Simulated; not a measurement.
This log comes from an electronic-structure code, run on BAs (F-43m) from a database structure. The cell was relaxed beforehand with r2SCAN.

The cell given to it:
```
B As
1.0
     0.00000    2.39187    2.39187
     2.39187    0.00000    2.39187
     2.39187    2.39187    0.00000
B As
1 1
Direct
  0.25000 0.25000 0.25000
  0.00000 0.00000 0.00000
```

Main lines of the log:
```
Functional definition: PBE
Crystal: 2 atoms, lattice volume = 27.368 Å³
Basis set: ecut = 420 eV, 531 PW (Γ)
Bands: 13, of which v1, the nominal top of the filled ones, is band 9 counted from 1 (8 counted from 0)
Symmetry: 24 space group operations
Space group: F-43m (ITA 216)
k-points: 16 of 216 (time reversal used)
Free energy (F): -5012.083380 eV
Fermi energy:    11.064476 eV
--- Per-component energies (eV) ---
  E_band       = -211.175169
  E_kinetic    = 152.001692
  E_local      = -1697.780881
  E_nonlocal   = -657.829578
  E_hartree    = 941.553283
  E_xc         = -111.366795
  E_vxc        = -117.579068
  E_paw        = -1915.315778
  E_vpaw       = 226.905333
  E_ewald      = -1723.345331
--- Band table (eV; the first three rows and the last of 16) ---
  k-point 0: bands = […, -24.7178, -24.7178, -4.3023, 11.0645, 11.0645, 11.0645, 14.3376, 14.3376, 14.3376, 15.6848]
  k-point 1: bands = […, -24.7176, -24.7176, -3.8510, 8.1143, 10.3865, 10.3865, 14.3449, 15.2221, 15.2221, 17.6747]
  k-point 2: bands = […, -24.7164, -24.7164, -2.5906, 4.3487, 9.5559, 9.5559, 13.9016, 15.8940, 15.8940, 19.7411]
  k-point 15: bands = […, -24.7214, -24.7138, -0.0262, 2.8894, 5.9401, 6.1368, 14.8472, 15.0505, 19.7059, 19.9403]
--- G₀W₀: contour deformation, 8 samples at zero and on the imaginary axis and 1 off it, 216 q-points, 372 empty bands' worth ---
    ik  band        ε_KS         Σx   Σc(E_QP)       V_xc       Z   E_QP_lin       E_QP  E_QP is
     0     8     11.0645   -16.4314     0.6877   -15.0332  0.7930    10.3509    10.3540  root
     0     9     11.0645   -16.4314     0.6877   -15.0332  0.7930    10.3509    10.3540  root
     0    10     14.3376    -9.1315    -4.5217   -13.7891  0.7931    14.4735    14.4733  root
     0    11     14.3376    -9.1315    -4.5217   -13.7891  0.7931    14.4735    14.4733  root
     1     8     10.3865   -16.3595     0.8861   -14.7473  0.7907     9.6568     9.6604  root
     1     9     10.3865   -16.3595     0.8861   -14.7473  0.7907     9.6568     9.6604  root
     1    10     14.3449    -9.5866    -4.7836   -14.5084  0.7889    14.4833    14.4830  root
     1    11     15.2221    -9.0349    -4.8236   -14.0144  0.7858    15.3782    15.3779  root
     2     8      9.5559   -16.6075     1.2653   -14.5672  0.7860     8.7759     8.7809  root
     2     9      9.5559   -16.6075     1.2653   -14.5672  0.7860     8.7759     8.7809  root
     2    10     13.9016    -9.9004    -4.7433   -14.7465  0.7902    14.0045    14.0044  root
     2    11     15.8940    -8.2639    -5.0767   -13.5069  0.7824    16.0606    16.0603  root
     3     8      9.2514   -16.7344     1.4127   -14.5263  0.7841     8.4505     8.4561  root
     3     9      9.2514   -16.7344     1.4127   -14.5263  0.7841     8.4505     8.4561  root
     3    10     13.7286   -10.0365    -4.7163   -14.8448  0.7908    13.8205    13.8204  root
     3    11     15.8512    -7.9078    -5.0326   -13.0931  0.7856    16.0041    16.0039  root
     4     8      9.3627   -16.2837     1.2420   -14.2806  0.7858     8.5966     8.6016  root
     4     9      9.3627   -16.2837     1.2420   -14.2806  0.7858     8.5966     8.6016  root
     4    10     13.3130    -8.6015    -4.2997   -12.9753  0.7982    13.3871    13.3871  root
     4    11     16.6741    -8.6651    -5.7369   -14.5541  0.7635    16.8265    16.8262  root
     9     8      7.6255   -16.6805     2.0090   -13.8305  0.7710     6.7757     6.7846  root
     9     9      7.6255   -16.6805     2.0090   -13.8305  0.7710     6.7757     6.7846  root
     9    10     12.3484    -8.2897    -4.1055   -12.3750  0.8036    12.3282    12.3282  root
     9    11     14.2028    -7.1511    -4.7018   -11.8644  0.7997    14.2143    14.2143  root
    12     8      7.0058   -16.8287     2.2789   -13.6886  0.7643     6.1338     6.1446  root
    12     9      7.0058   -16.8287     2.2789   -13.6886  0.7643     6.1338     6.1446  root
    12    10     12.5061    -7.9251    -4.1674   -12.0153  0.8037    12.4290    12.4289  root
    12    11     12.5151    -7.6361    -4.2915   -11.9234  0.8079    12.5110    12.5110  root
```

The points are ik 0 = (0, 0, 0) (Γ), ik 1 = (0, 0, 1/6), ik 2 = (0, 0, 1/3), ik 3 = (0, 0, -1/2), ik 4 = (0, 1/6, 1/6), ik 9 = (0, 1/3, 1/3), ik 12 = (0, -1/2, -1/2); band 9 is the last filled one.

**Question.** Write the input file that gave this output.

**Answer.**
```yaml
crystal:
  # lattice and atoms as above
kpoints:
  mp_grid: { grid: [6, 6, 6] }
hamiltonian:
  xc: pbe
scf:
  occupations: { method: fixed }
gw:
  n_empty_bands: 372
  ecut_chi: 300
  qp_bands: [v2, c2]
  qp_kpoints: band_edges
  screening: { model: contour_deformation }
```
The quasiparticle table needs the gw block. This is the file that was run; thresholds and some counts can't be read off the log exactly.

Wall time 11 s on 1 × NVIDIA H100 80GB HBM3 with 4 threads of AMD EPYC 7R13 Processor (Zen 3) (shared host), load about 12.4 per core; peak host memory 1.7 GiB.

The values are computed, spin-unpolarised, and not measurements.

Spin-orbit coupling is left out.
